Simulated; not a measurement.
SnSb (Stistaite): single point with PBE

SnSb (Stistaite):

```
Sb Sn
1.0
     2.15341    1.24327    3.57375
    -2.15341    1.24327    3.57375
     0.00000   -2.48655    3.57375
Sb Sn
1 1
Direct
  0.50000 0.50000 0.50000
  0.00000 0.00000 0.00000
```

* Program: an electronic-structure code
* Task: single point
* Functional: PBE
* Potentials or basis: all-electron LAPW, scalar-relativistic
* Cutoff: 203 eV (chosen from the basis error)
* Basis error allowed: 0.001 eV/atom
* k mesh: 8 × 8 × 8
* Occupations: gaussian, width 0.029 eV
* Spin: no spin polarisation

```json
{"Pressure": "1.7 GPa"}
```

Stress tensor (GPa, compression positive):
```
2.09 0.00 0.00
0.00 2.09 0.00
0.00 0.00 1.04
```

Levels at points of the mesh, in eV from the Fermi level:
| k point | band 21 | band 22 | band 23 | band 24 | band 25 | band 26 |
| --- | --- | --- | --- | --- | --- | --- |
| (0.00, 0.00, 0.00) | -0.87 | -0.67 | -0.67 | 4.62 | 4.62 | 4.69 |
| (0.00, 0.00, -0.50) | -0.19 | -0.12 | 0.90 | 0.99 | 1.30 | 1.65 |
| (0.00, -0.50, -0.50) | -5.10 | -2.91 | -2.78 | 2.60 | 6.88 | 6.92 |
| (-0.50, -0.50, -0.50) | -0.06 | -0.06 | 1.06 | 1.06 | 1.44 | 1.80 |

It took 17 s on 1 thread of Arm Neoverse V1, with other jobs on the host, peak memory 0.41 GiB.

The run has no spin-orbit coupling, so splittings on Sb are missing.
